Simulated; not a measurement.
# SbAs (R3m): a series of runs

One crystal, SbAs, is run at these levels: exchange-only PBE; tasks: single point, equation of state.

Program: an electronic-structure code. These are calculated values, not measurements. Logs are shortened: lines on timing, memory, paths and dates and some standing lists are left out, and cuts for length are marked.

## (1) The structure

The structure is trigonal, space group R3m (No. 160). Conventional cell: a = 4.065 Å, b = 4.065 Å, c = 11.150 Å, α = 90.00°, β = 90.00°, γ = 120.00°. Around Sb (site symmetry 3m) lie 3 As at 2.73 Å. As (site symmetry 3m) has 3 Sb at 2.73 Å as nearest neighbours.

The cell is a database's computed one.

## (2) Single point, exchange-only PBE, 25.00 Å³/atom (volume scaled by 0.94)

The input, input.yaml:

```yaml
crystal:
  lattice:
    - [1.9912185168, 1.1496305467, 3.640724148]
    - [-1.9912185168, 1.1496305467, 3.640724148]
    - [0.0, -2.2992610934, 3.640724148]
  atoms:
    - { symbol: Sb, position: [0.77090159, 0.77090159, 0.77090159] }
    - { symbol: As, position: [0.22910041, 0.22910041, 0.22910041] }
hamiltonian:
  xc: { exchange: pbe, correlation: none }
  pseudopotentials: { kind: paw }
kpoints:
  mp_grid: { grid: [8, 8, 8] }
scf:
  occupations: { method: fermi_dirac, width: 0.05 }
output:
  forces: true
  stress: true
  eigenvalues: true
```

Potentials or basis: built-in PAW.

On the command line:

```console
> dft run input.yaml --threads 2 --pin off --max-ram 5120MiB --backend cpu --events-out ev --progress --plain --runs-dir out
```

The log of the run:

```text
Warning: RAYON_NUM_THREADS=2 ignored (pool sized by the plan → 2); use --threads N
Engine: dft, x86_64-unknown-linux-gnu
Pseudopotentials: kind: paw
Pseudopotential: Sb, paw, valence charge 15, recommended cutoff 420 eV (normal), Sb.paw
Pseudopotential: As, paw, valence charge 15, recommended cutoff 420 eV (normal), As.paw
Functional definition: unnamed
  exchange = pbe_x
  correlation = 0
Crystal: 2 atoms, lattice volume = 50.005 Å³
Basis set: ecut = 420 eV, 991 PW (Γ), exchange–correlation on 60×60×60 points (8 copies of the dense FFT grid, shifted against one another)
Bands: 19, of which v1, the nominal top of the filled ones, is band 15 counted from 1 (14 counted from 0)
Symmetry: 6 space group operations
Space group: R3m (ITA 160), of the structure as read, at distance tolerance 3.7e-5 Å
k-points: 65 of 512 (time reversal used)
Non-local potential: Sb, projectors of the file, l = 0: 2, l = 1: 2, l = 2: 2, l = 3: 2
Non-local potential: As, projectors of the file, l = 0: 2, l = 1: 2, l = 2: 3, l = 3: 1
PAW form: soft (Blöchl's): semilocal exchange-correlation on the pseudo side does not see the compensation charge
PAW frozen core: Sb, regenerated for the run's functional, and the local potential with it (the file was generated under x = pbe(κ = 0.804, μ = 0.2195149727645171), c = pbe(β = 0.06672455060314922))
PAW frozen core: As, regenerated for the run's functional, and the local potential with it (the file was generated under x = pbe(κ = 0.804, μ = 0.2195149727645171), c = pbe(β = 0.06672455060314922))
PAW one-centre angular grid: Sb, 590 points (default); XC on 64 Gauss nodes
PAW one-centre angular grid: As, 590 points (default); XC on 64 Gauss nodes
Initial density: superposition of atomic densities (neutral atoms: chi_scale 0, normalization atom), corrected by the library's trained network
Initial wavefunctions: pseudopotential atomic-orbital guess
Functional: x = pbe(κ = 0.804, μ = 0.2195149727645171), c = none
SCF iter   1: F=—  HF=-11221.213646 eV  |F-HF|=—  |Δ(HF+E_count)|=         —  Δρ=6.41e-3  dr2=1.55e-2  ethr=1.77e-3  ⟨swp⟩=6.1  Hψ=6262  notcnv=0
preconditioner: auto → none  [insulator: Δε(μ)=0.197 eV  Ē_g=9.636 eV  σ=0.050 eV  W_gap=0.63  n_scr=14 (ndim 8)  ℏωp=16.6 eV  f_vac=0.004  D(μ)=0.21/eV (n_scr^D=0)  ε∞_Penn≈4.0]
SCF iter   2: F=—  HF=-11221.205806 eV  |F-HF|=—  |Δ(HF+E_count)|=   7.84e-3  Δρ=2.77e-3  dr2=2.94e-3  ethr=5.17e-5  ⟨swp⟩=2.0  Hψ=2963  notcnv=0
SCF iter   3: F=—  HF=-11221.205265 eV  |F-HF|=—  |Δ(HF+E_count)|=   5.41e-4  Δρ=5.50e-4  dr2=1.93e-4  ethr=9.81e-6  ⟨swp⟩=2.0  Hψ=1877  notcnv=0
SCF iter   4: F=—  HF=-11221.205242 eV  |F-HF|=—  |Δ(HF+E_count)|=   2.31e-5  Δρ=1.36e-4  dr2=7.16e-6  ethr=6.43e-7  ⟨swp⟩=2.0  Hψ=1886  notcnv=0
SCF iter   5: F=—  HF=-11221.205248 eV  |F-HF|=—  |Δ(HF+E_count)|=   6.10e-6  Δρ=4.01e-5  dr2=5.81e-7  ethr=2.39e-8  ⟨swp⟩=2.0  Hψ=1888  notcnv=0
SCF iter   6: F=-11221.205248 eV  HF=-11221.205248 eV  |F-HF|=5.62e-8  |Δ(HF+E_count)|=   5.92e-7  Δρ=1.10e-5  dr2=4.18e-8  ethr=3.33e-10  ⟨swp⟩=7.0  Hψ=5930  notcnv=0
SCF 1 converged in 6 iterations: F = -11221.205248 eV  dr2 = 4.18e-8
SCF converged after 6 iterations
Free energy (F): -11221.205248 eV
Harris-Foulkes:  -11221.205248 eV  (|F-HF|=5.62e-8)
Internal energy: -11221.203377 eV  (E = F + TS)
E sigma→0 (E₀):  -11221.204313 eV
Entropy (-TS):   -0.001871 eV (-0.936 meV/atom)
Fermi energy:    12.622251 eV
--- Per-component energies (eV) ---
  E_band       = -338.551898
  E_kinetic    = 313.282204
  E_local      = -3244.738897  (includes V_loc(G=0)·N_el)
  E_nonlocal   = -320.084573
  E_hartree    = 1650.984015
  E_xc         = -198.768293
  E_vxc        = -157.960747  (∫ρ·V_xc dr)
  E_paw        = -6311.156340  (= ΣΔE_a)
  E_vpaw       = -231.018765  (= ΣTr[D̂ρ^β])
  E_aug_tail   = 0.000008  (compensation charges beyond the density's cutoff)
  E_ewald      = -3111.206543
  E_core_change = 0.485042  (= ΣΔE_core)
  E_smearing   = -0.001871  (= −TS)
  E_closure    = -0.000000  (closes the sum)
  Σ components = -11221.205248   (vs F -11221.205248, Δ=0.00e0)
--- Forces (eV/Å), atoms counted from 1 ---
  atom   1  Sb     0.00000000    -0.00000000    -0.76063095
  atom   2  As     0.00000000     0.00000000     0.76066996
  max |Σ_I F_I| component: 3.90e-5 eV/Å
--- Stress (GPa, compression-positive) ---
       17.710961      -0.000000      -0.000000
       -0.000000      17.710961       0.000000
        0.000000       0.000000      15.649754
  P = ⅓ Tr σ = 17.0239 GPa (170.239 kbar)
--- Band table (eV; the first three rows and the last of 65) ---
  k-point 0: bands = ["-23.3446", "-23.3446", "-23.3276", "-23.3276", "-23.3189", "-16.8929", "-16.8929", "-16.8539", "-16.8539", "-16.8452", "-1.6925", "7.0603", "9.9589", "10.4462", "10.4462", "14.3597", "15.3491", "15.3491", "18.6528"]
  k-point 1: bands = ["-23.3445", "-23.3444", "-23.3275", "-23.3275", "-23.3187", "-16.8935", "-16.8913", "-16.8546", "-16.8544", "-16.8440", "-1.5022", "6.3541", "10.0045", "10.3496", "10.5669", "14.4506", "14.9423", "15.0582", "17.8673"]
  k-point 2: bands = ["-23.3443", "-23.3438", "-23.3274", "-23.3274", "-23.3184", "-16.8948", "-16.8873", "-16.8562", "-16.8556", "-16.8411", "-0.9428", "4.8444", "9.8933", "10.1484", "11.0449", "13.7597", "14.1866", "14.3456", "18.1313"]
  k-point 64: bands = ["-23.3444", "-23.3444", "-23.3269", "-23.3269", "-23.3185", "-16.8948", "-16.8948", "-16.8516", "-16.8516", "-16.8431", "-0.3873", "2.9251", "10.8038", "10.8038", "11.9842", "13.0611", "13.0611", "14.1076", "20.0088"]
```

It took 2.2 s on 2 threads of Intel Xeon at 2.60GHz (Ice Lake), shared host; peak memory 0.42 GiB.

Results:

* Free energy: -11221.2052 eV
* Pressure: 17.0 GPa
* Largest force: 0.761 eV/Å
* Band gap on the k mesh: none (metal or under the smearing width)

Caveat: the PAW data sets come from PBE, with cores solved anew for the run's functional, which leaves a small shift of forces and pressure.

## (3) Single point, exchange-only PBE, 25.53 Å³/atom (volume scaled by 0.96)

input.yaml: that of step 2 with these lines changed.

```diff
@@ -2,5 +2,5 @@
   lattice:
-    - [1.9912185168, 1.1496305467, 3.640724148]
-    - [-1.9912185168, 1.1496305467, 3.640724148]
-    - [0.0, -2.2992610934, 3.640724148]
+    - [2.0052416444, 1.1577268032, 3.6663638952]
+    - [-2.0052416444, 1.1577268032, 3.6663638952]
+    - [0.0, -2.3154536064, 3.6663638952]
   atoms:
```

Potentials or basis: built-in PAW.

On the command line:

```console
> dft run input.yaml --threads 2 --pin off --max-ram 5120MiB --backend cpu --events-out ev --progress --plain --runs-dir out
```

Run time: 2.3 s. Hardware: 2 threads of Intel Xeon at 2.60GHz (Ice Lake), shared host; peak memory 0.45 GiB.

It converged, with:

- Free energy: -11221.3114 eV
- Pressure: 15.0 GPa
- Largest force: 0.616 eV/Å
- Band gap on the k mesh: none (metal or under the smearing width)

Caveat: the PAW data sets come from PBE, with cores solved anew for the run's functional, which leaves a small shift of forces and pressure.

## (4) Single point, exchange-only PBE, 26.07 Å³/atom (volume scaled by 0.98)

input.yaml: that of step 3 with these lines changed.

```diff
@@ -2,5 +2,5 @@
   lattice:
-    - [2.0052416444, 1.1577268032, 3.6663638952]
-    - [-2.0052416444, 1.1577268032, 3.6663638952]
-    - [0.0, -2.3154536064, 3.6663638952]
+    - [2.0190713342, 1.1657113783, 3.6916499625]
+    - [-2.0190713342, 1.1657113783, 3.6916499625]
+    - [0.0, -2.3314227566, 3.6916499625]
   atoms:
@@ -19 +19,5 @@
   eigenvalues: true
+  write_density: true
+  write_potential: true
+  elf: true
+  volumetric_format: npy
```

On the command line:

```console
> dft run input.yaml --threads 2 --pin off --max-ram 5120MiB --backend cpu --events-out ev --progress --plain --runs-dir out
```

Wall time 3.1 s (2 threads of Intel Xeon at 2.60GHz (Ice Lake), shared host); peak memory 0.46 GiB.

The run converged. Its results:

* Free energy: -11221.4046 eV
* Pressure: 13.1 GPa
* Largest force: 0.483 eV/Å
* Band gap on the k mesh: none (metal or under the smearing width)

Caveat: the PAW data sets come from PBE, with cores solved anew for the run's functional, which leaves a small shift of forces and pressure.

## (5) Single point, exchange-only PBE, 26.60 Å³/atom

The input, input.yaml:

```yaml
crystal:
  lattice:
    - [2.0327141219, 1.1735880455, 3.7165943]
    - [-2.0327141219, 1.1735880455, 3.7165943]
    - [0.0, -2.3471760909, 3.7165943]
  atoms:
    - { symbol: Sb, position: [0.77090159, 0.77090159, 0.77090159] }
    - { symbol: As, position: [0.22910041, 0.22910041, 0.22910041] }
hamiltonian:
  xc: { exchange: pbe, correlation: none }
  pseudopotentials: { kind: paw }
kpoints:
  mp_grid: { grid: [8, 8, 8] }
scf:
  occupations: { method: fermi_dirac, width: 0.05 }
output:
  forces: true
  stress: true
  eigenvalues: true
```

On the command line:

```console
> dft run input.yaml --threads 2 --pin off --max-ram 5120MiB --backend cpu --events-out ev --progress --plain --runs-dir out
```

Run time: 2.7 s. Hardware: 2 threads of Intel Xeon at 2.60GHz (Ice Lake), shared host; peak memory 0.44 GiB.

The run converged. Its results:

| Item | Value |
| --- | --- |
| Free energy | -11221.4861 eV |
| Pressure | 11.4 GPa |
| Largest force | 0.360 eV/Å |
| Band gap on the k mesh | none (metal or under the smearing width) |

Caveat: the PAW data sets come from PBE, with cores solved anew for the run's functional, which leaves a small shift of forces and pressure.

## (6) Single point, exchange-only PBE, 27.13 Å³/atom (volume scaled by 1.02)

input.yaml: that of step 5 with these lines changed.

```diff
@@ -2,5 +2,5 @@
   lattice:
-    - [2.0327141219, 1.1735880455, 3.7165943]
-    - [-2.0327141219, 1.1735880455, 3.7165943]
-    - [0.0, -2.3471760909, 3.7165943]
+    - [2.0461761971, 1.1813603783, 3.7412082246]
+    - [-2.0461761971, 1.1813603783, 3.7412082246]
+    - [0.0, -2.3627207564, 3.7412082246]
   atoms:
```

Potentials or basis: built-in PAW.

On the command line:

```console
> dft run input.yaml --threads 2 --pin off --max-ram 5120MiB --backend cpu --events-out ev --progress --plain --runs-dir out
```

Wall time 2.5 s (2 threads of Intel Xeon at 2.60GHz (Ice Lake), shared host); peak memory 0.45 GiB.

It converged, with:

| Quantity | Value |
| --- | --- |
| Free energy | -11221.5568 eV |
| Pressure | 9.9 GPa |
| Largest force | 0.245 eV/Å |
| Band gap on the k mesh | none (metal or under the smearing width) |

Caveat: the PAW data sets come from PBE, with cores solved anew for the run's functional, which leaves a small shift of forces and pressure.

## (7) Single point, exchange-only PBE, 27.66 Å³/atom (volume scaled by 1.04)

input.yaml: that of step 6 with these lines changed.

```diff
@@ -2,5 +2,5 @@
   lattice:
-    - [2.0461761971, 1.1813603783, 3.7412082246]
-    - [-2.0461761971, 1.1813603783, 3.7412082246]
-    - [0.0, -2.3627207564, 3.7412082246]
+    - [2.0594634279, 1.1890317645, 3.7655024652]
+    - [-2.0594634279, 1.1890317645, 3.7655024652]
+    - [0.0, -2.3780635289, 3.7655024652]
   atoms:
@@ -19 +19,5 @@
   eigenvalues: true
+  write_density: true
+  write_potential: true
+  elf: true
+  volumetric_format: npy
```

On the command line:

```console
> dft run input.yaml --threads 2 --pin off --max-ram 5120MiB --backend cpu --events-out ev --progress --plain --runs-dir out
```

Run time: 3.4 s. Hardware: 2 threads of Intel Xeon at 2.60GHz (Ice Lake), shared host; peak memory 0.46 GiB.

The run converged. Its results:

```yaml
Free_energy: -11221.6178 eV
Pressure: 8.5 GPa
Largest_force: 0.137 eV/Å
Band_gap_on_the_k_mesh: none (metal or under the smearing width)
```

Caveat: the PAW data sets come from PBE, with cores solved anew for the run's functional, which leaves a small shift of forces and pressure.

## (8) Single point, exchange-only PBE, 28.19 Å³/atom (volume scaled by 1.06)

The input, input.yaml:

```yaml
crystal:
  lattice:
    - [2.072581383, 1.1966054194, 3.789487204]
    - [-2.072581383, 1.1966054194, 3.789487204]
    - [0.0, -2.3932108388, 3.789487204]
  atoms:
    - { symbol: Sb, position: [0.77090159, 0.77090159, 0.77090159] }
    - { symbol: As, position: [0.22910041, 0.22910041, 0.22910041] }
hamiltonian:
  xc: { exchange: pbe, correlation: none }
  pseudopotentials: { kind: paw }
kpoints:
  mp_grid: { grid: [8, 8, 8] }
scf:
  occupations: { method: fermi_dirac, width: 0.05 }
output:
  forces: true
  stress: true
  eigenvalues: true
```

On the command line:

```console
> dft run input.yaml --threads 2 --pin off --max-ram 5120MiB --backend cpu --events-out ev --progress --plain --runs-dir out
```

Wall time 2.4 s (2 threads of Intel Xeon at 2.60GHz (Ice Lake), shared host); peak memory 0.46 GiB.

It converged, with:

```yaml
Free_energy: -11221.6698 eV
Pressure: 7.2 GPa
Largest_force: 0.037 eV/Å
Band_gap_on_the_k_mesh: none (metal or under the smearing width)
```

Caveat: the PAW data sets come from PBE, with cores solved anew for the run's functional, which leaves a small shift of forces and pressure.

## (9) Equation of state, exchange-only PBE

Potentials or basis: built-in PAW.

This step only gathers the single runs of the series.

What came out:

```
Equilibrium volume : outside the volumes run
```

Energy against volume, from the lowest point:
| volume (Å³/atom) | energy (meV/atom) |
| --- | --- |
| 25.003 | 232.27 |
| 25.535 | 179.19 |
| 26.067 | 132.57 |
| 26.599 | 91.85 |
| 27.131 | 56.48 |
| 27.663 | 26.02 |
| 28.194 | 0.00 |

Caveat: the potentials were made for another functional, which shifts forces and pressure.
